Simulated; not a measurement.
Wanted: the native input for a run.

```yaml
Task: single point
Functional: PBE0
Potentials_or_basis: built-in PAW
Cutoff: "420 eV (not typed: the program's choice for these potentials)"
k_mesh: 3 × 3 × 3
Occupations: fermi-dirac, width 0.05 eV
Spin: collinear spin, ferromagnetic start
Starting_moments: "[1.0, 0.0, 0.0, 0.0] μB"
```

Crystal: YbAl3.

```
CELL_PARAMETERS angstrom
4.29210 0.00000 0.00000
0.00000 4.29210 0.00000
0.00000 0.00000 4.29210
ATOMIC_POSITIONS crystal
Yb 0.00000 0.00000 0.00000
Al 0.50000 0.00000 0.50000
Al 0.50000 0.50000 0.00000
Al 0.00000 0.50000 0.50000
```

The cell comes from a database or a generator and needn't be the stable form of this composition.

The input as run:

input.yaml

```yaml
crystal:
  lattice:
    - [4.2921, 0.0, 0.0]
    - [0.0, 4.2921, 0.0]
    - [0.0, 0.0, 4.2921]
  atoms:
    - { symbol: Yb, position: [0.0, 0.0, 0.0], spin: 1.0 }
    - { symbol: Al, position: [0.5, 0.0, 0.5] }
    - { symbol: Al, position: [0.5, 0.5, 0.0] }
    - { symbol: Al, position: [0.0, 0.5, 0.5] }
hamiltonian:
  xc: pbe0
  pseudopotentials: { kind: paw }
magnetization:
  spin_polarized: true
kpoints:
  mp_grid: { grid: [3, 3, 3] }
scf:
  occupations: { method: fermi_dirac, width: 0.05 }
output:
  forces: true
  stress: true
  eigenvalues: true
```

Potentials or basis: built-in PAW.

The run is started by

```bash
$ dft run input.yaml --threads 2 --pin off --max-ram 5632MiB --backend cpu --events-out ev --progress --plain --runs-dir out
```

It gave:

```json
{
 "Pressure": "-1.9 GPa",
 "Band gap on the k mesh": "none (metal or under the smearing width)",
 "Net moment": "0.26 μB per cell",
 "Absolute moment": "0.26 μB per cell",
 "Site moments": "Yb +0.07; Al +0.04 μB"
}
```

Caveat: the k mesh is coarse (spacing up to 0.49 Å⁻¹), so the values aren't converged, least of all with exact exchange; the magnetic or orbital state may not be the lowest; spin-orbit coupling is left out, which moves the levels of the heavy elements; the PAW data sets come from PBE, with cores solved anew for the run's functional, which leaves a small shift of forces and pressure; the thresholds are loose for stress.

Wall time 30 s on 2 threads of Intel(R) Xeon(R) Platinum 8175M CPU @ 2.50GHz (Skylake/Cascade Lake), with other jobs on the host, peak memory 0.72 GiB.
